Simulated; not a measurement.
**ScAg2: straining the crystal, a shear that moves c along a**

One table from this session's results is given with a row withheld; the runs are named, their logs left out.

Computed with an electronic-structure code (DFT PBE, scalar-relativistic, plane waves, PAW, unless a step's input says otherwise).

## The starting structure

The structure is tetragonal, space group I4/mmm (No. 139). Conventional cell: a = 3.568 Å, b = 3.568 Å, c = 8.966 Å, α = 90.00°, β = 90.00°, γ = 90.00°. Sc (site symmetry 4/mmm) is surrounded by 10 Ag at 2.93 to 2.99 Å. Ag (site symmetry 4mm) has 5 Sc at 2.93 to 2.99 Å and 5 Ag at 2.94 to 2.98 Å as nearest neighbours.

Structure file:

```xyz
6
Lattice="3.5683 0.0000 0.0000 0.0000 3.5683 0.0000 0.0000 0.0000 8.9660" Properties=species:S:1:pos:R:3 pbc="T T T"
Sc    0.0000    0.0000    0.0000
Sc    1.7842    1.7842    4.4830
Ag    1.7842    1.7842    1.4903
Ag    0.0000    0.0000    2.9928
Ag    0.0000    0.0000    5.9733
Ag    1.7842    1.7842    7.4758
```

It goes back to an entry of the Materials Project, which need not be the stable form.

Set-up of the first run:

Contents of input.yaml:

```yaml
crystal:
  lattice:
    - [3.5683004161, 0.0, 0.0]
    - [0.0, 3.5683004161, 0.0]
    - [0.0, 0.0, 8.9660309004]
  atoms:
    - { symbol: Sc, position: [0.0, 0.0, 0.0] }
    - { symbol: Sc, position: [0.5, 0.5, 0.5] }
    - { symbol: Ag, position: [0.5, 0.5, 0.1662110981] }
    - { symbol: Ag, position: [0.0, 0.0, 0.3337889019] }
    - { symbol: Ag, position: [0.0, 0.0, 0.6662110981] }
    - { symbol: Ag, position: [0.5, 0.5, 0.8337889019] }
basis:
  ecutwfc: 420
kpoints:
  mp_grid: { grid: [10, 10, 4] }
hamiltonian:
  xc: pbe
scf:
  occupations: { method: gaussian, width: 0.1 }
output:
  forces: true
  stress: true
  eigenvalues: true
```

Among the steps run: Zero strain; The cell strained by +1.0 %; Strain +2.0 %; The cell strained by +3.0 %; The cell strained by +4.0 %; Strain +6.0 %.

One table of the session follows, with a row left open; its other results are not shown here.

It belongs to the step «Energy and stress against strain (a metal throughout)». Lengths are those of the vectors of the cell that was run; stresses in GPa:

```
strain (%)  ΔE (meV/atom)
      +0.0            0.0
      +1.0            0.3
      +2.0              ?
      +3.0            2.5
      +4.0            4.4
      +6.0           10.0
```

Estimate the missing values for strain (%) = +2.0.

Worked estimate for «ΔE (meV/atom)». A straight line through the neighbours (1.0, 0.3) and (3.0, 2.5) gives 0.3 + (2.5 − 0.3) × (2.0 − 1.0) / (3.0 − 1.0) = 1.4; a parabola fitted to 4 rows on both sides gives 1.1.

The run gave: ΔE (meV/atom): 1.1. In «ΔE (meV/atom)» the line misses by +0.3 and the parabola by 0.0.

ΔE is over the unstrained cell. Stress in GPa, positive in compression, on the Cartesian axes of the input. 

Limits of these values: Warnings in the runs' records: stress scf threshold loose.

Wall time of the runs: PBE single point (6 atoms), 12 s on one thread (processor not recorded); PBE relaxation (5 runs, 6 atoms), 65 to 67 s each on one thread (processor not recorded); PBE cell relaxation (3 atoms), 68 s on 2 threads of AMD EPYC 7R43 (Zen 3). Launch command of the longest: `dft run input.yaml --threads 2 --pin off --max-ram 5120MiB --backend cpu --events-out ev --progress --plain --runs-dir out`. The times give a sense of scale, and aren't a controlled comparison. Some hosts were shared with other jobs. The program was a development build.
